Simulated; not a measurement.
LiBi₃Br₂O₄: do the settings matter for the field gradients?

Cell: a Materials Project structure (computed, not necessarily an observed phase), taken as it stands.

```cif
data_LiBi3Br2O4
_symmetry_space_group_name_H-M 'Cmcm'
_symmetry_Int_Tables_number 63
_cell_length_a 5.5565
_cell_length_b 12.9505
_cell_length_c 11.0773
_cell_angle_alpha 90.000
_cell_angle_beta 90.000
_cell_angle_gamma 90.000
loop_
_atom_site_label
_atom_site_type_symbol
_atom_site_symmetry_multiplicity
_atom_site_Wyckoff_symbol
_atom_site_fract_x
_atom_site_fract_y
_atom_site_fract_z
Li Li 4 c 0.5000 0.2868 0.2500
Bi3 Bi 4 c 0.5000 0.6518 0.2500
Bi4 Bi 8 f 0.5000 0.1614 0.5057
Br9 Br 4 c 0.5000 0.0095 0.2500
Br10 Br 4 a 0.0000 0.0000 0.5000
O O 16 h 0.2464 0.2429 0.3765
```

One atom of each set is listed; the run and its k-mesh use a cell of 20 atoms with edges of 7.05, 7.05, 11.08 Å.

Reference run. Method: Kohn–Sham DFT, PBE, plane waves and PAW, scalar-relativistic, 420 eV cutoff, Γ-centred 4×4×2 k-points, Fermi–Dirac smearing 0.02 eV.

(1) The input is changed as follows: `crystal.symmetry`: not typed → {detect: false}; `hamiltonian.xc`: pbe → revpbe. What happens to V_zz (10²¹ V/m²) and η?

Results:

(1) 

```csv
site,V_zz reference,η reference,V_zz changed,η changed
Li,0.34,0.01,0.34,0.01
Bi3,-13.58,0.40,-13.90,0.40
Bi4,-22.2,0.27,-22.6,0.26
Br9,-3.47,0.37,-3.46,0.29
Br10,-7.75,0.39,-7.99,0.38
O,-5.69,0.18,-5.76,0.19
```

The largest change of V_zz is on Bi4, from -22.2 to -22.6. In per cent, |V_zz| changes by +2 on Bi, 0 to +3 on Br, +1 on O (all sites that start above 0.5). SCF iterations: 7 and 9.

On the reference run: Spin–orbit coupling is left out, which by the program's warning shifts gradients at and beside heavy atoms such as Bi by some per cent, and by up to a factor of two. With these PAW files V_zz is typically within 2 to 3 % of all-electron values, but misses above 10 % occur on Li.

Run times: of two timed runs behind this (inputs of 20 atoms), the shorter took 35 s of wall time and the longer 74 s, on one thread of Intel Xeon Platinum 8488C (Sapphire Rapids). Launch command: `dft run input.yaml --threads 1 --pin off --max-ram 2560MiB --backend cpu --events-out ev --progress --plain --runs-dir out`. The hosts were shared, and the program was a development build.
